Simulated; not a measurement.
Debugging a comparison of functionals at one structure of Al, space group P6_3/mmc (Python API).

Contents of `al.vasp`:
```text
Al
1.0
   2.82707702    0.00000000    0.00000000
  -1.41353851    2.44832052    0.00000000
   0.00000000    0.00000000    9.18599307
Al
4
Direct
   0.00000000    0.00000000    0.00000000
   0.33333333    0.66666667    0.25000000
   0.00000000    0.00000000    0.50000000
   0.66666667    0.33333333    0.75000000
```

`run_xc.py`
```python
'''One structure of Al under several functionals.'''

import logging
import sys

import dft as az
from ase.io import read
import pandas as pd

logging.basicConfig(stream=sys.stdout, format='%(levelname)s %(message)s')
logger = logging.getLogger('al')
logger.setLevel(logging.INFO)

atoms = read('al.vasp', format='vasp')
structure = az.Crystal.from_ase(atoms)

setup = (
    structure.calculation()
    .occupations('fermi_dirac', width=0.15)
    .basis(34 * az.RY)
    .kpoints(length=22)
    .stress()
)

rows = []
for value in ['blyp', 'lda', 'pbesol']:
    data = setup.functional(value).run(threads=1, pin='off').report
    rows.append((value, data['free_energy_ev'] / len(data['lattice']['sites']), data['n_iterations'], sum(data['stress_gpa'][i][i] for i in range(3)) / 3, data['n_kpoints']))

table = pd.DataFrame(rows, columns=['functional', 'F/atom (eV)', 'iterations', 'P (GPa)', 'k-points'])
print(table.round(5).to_string(index=False))
```

```console
$ python run_xc.py
Traceback (most recent call last):
  File "run_xc.py", line 20, in <module>
    .basis(34 * az.RY)
                ^^^^^
  ...
dft.errors.NameNotExported: module 'dft' has no attribute 'RY'. Did you mean: 'Ry'?
$ echo $?
1
```
(Library frames cut from the traceback.)

Why does it end like this?

The fault: the package has no unit of that spelling. The change:

```diff
--- before
+++ after
@@ -19,3 +19,3 @@
     .occupations('fermi_dirac', width=0.15)
-    .basis(34 * az.RY)
+    .basis(34 * az.Ry)
     .kpoints(length=22)
```

The mended script runs so:

```console
$ python run_xc.py
functional  F/atom (eV)  iterations  P (GPa)  k-points
      blyp   -540.45445           6  6.99228        24
       lda   -512.86104           6  0.04601        24
    pbesol   -524.53001           6  2.04027        24
```

BLYP can be off by several per cent in the lattices of metals, and by several GPa in the pressure at a fixed cell. The mesh is modest for a metal, so energies can be off by several to tens of meV an atom and pressures by half a GPa or more; differences at equal mesh fare better. The smearing is wide enough that free energy and stress hold a thermal part of the electrons. Pressure is positive in compression. This isn't the structure that Al takes at ambient conditions. Total energies of different functionals can't be compared; pressures, moments and gaps at this one structure can. Wall time of the script: 5.1 s on 1 thread of Arm Neoverse V2, on a shared host, peak memory 0.45 GiB.
